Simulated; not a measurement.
Y on an Al site in AlN, calculated

All numbers are calculated (PBEsol, no spin polarisation, no spin-orbit coupling; PAW set soft_2, 420 eV, k-mesh 2×2×2 shifted by half a step), not measured.

The relaxed host crystal (Kohn–Sham gap 4.09 eV):

```
CELL_PARAMETERS angstrom
3.11378 0.00000 0.00000
-1.55689 2.69661 0.00000
0.00000 0.00000 4.98365
ATOMIC_POSITIONS crystal
Al 0.66667 0.33333 0.49902
Al 0.33333 0.66667 0.99902
N 0.66667 0.33333 0.88098
N 0.33333 0.66667 0.38098
```

Supercell of 36 atoms, rows of the matrix [[2,1,-1],[-1,-2,-1],[-1,1,-1]] times the cell vectors; Y on an Al site at (0.667, 0.333, 0.499) in fractions of the cell above. Atoms are relaxed at the host's cell.

Distances from the Y atom (Å), by shell of the perfect crystal:

```csv
shell,perfect crystal,"relaxed, charge 0"
4 N,1.89,2.15 (2.13 to 2.19)
6 Al,3.07,3.14 (3.11 to 3.18)
1 N,3.08,2.98
6 Al,3.11,3.15
```

| charge | gap of the cell on the mesh (eV) | carriers |
| --- | --- | --- |
| 0 | 4.63 | none in the bands |

On this mesh the host's own supercell has a gap of 5.15 eV.

Formation energy of the neutral defect: 1.45 eV, taking atoms from and to the elements' standard states (no corrections for gases), so it belongs to those chemical potentials alone.

Caveats: semilocal functionals make gaps too small, which shifts levels too; small supercell, so energies and levels can be off by tenths of an eV; the atoms kept the symmetry of the start, so a distorted state could lie lower.

Yttrium replaces aluminium as an isovalent cation, so the neutral cell has no carriers in its bands. The main effect is size: Y³⁺ is much larger than Al³⁺ and pushes its four nitrogen neighbours out from 1.89 to 2.15 Å, while the surrounding Al shells move far less. The single more distant N runs against this outward trend, closing to 2.98 Å, still too far for a normal Y–N bond.

The positive formation energy of 1.45 eV probably reflects this misfit, together with yttrium's preference for the octahedral coordination it has in rocksalt YN. Holding the cell fixed adds some elastic cost.

The smaller gap, 4.63 against 5.15 eV, may come from empty Y 4d states mixing into the conduction band or from local strain. It doesn't establish a level in the true gap: the shifted mesh misses Γ, where AlN has its band edges, and even the reduced value exceeds the host's 4.09 eV.

Cost: 4 of the runs behind this (inputs of 4 to 36 atoms) needed 1.1 to 14 s of wall time each, on 8 threads of Arm Neoverse V1. Among them: PBEsol single point (36 atoms), 1.4 s; PBEsol cell relaxation (4 atoms), 2.6 s; PBEsol relaxation (36 atoms), 14 s. Launch command: `dft run input.yaml --threads 8 --pin off --max-ram 16384MiB --backend cpu --events-out ev --progress --plain --runs-dir out`. Each time covers all that its run computed. The machines were shared, so the times are rough. The program was a development build.
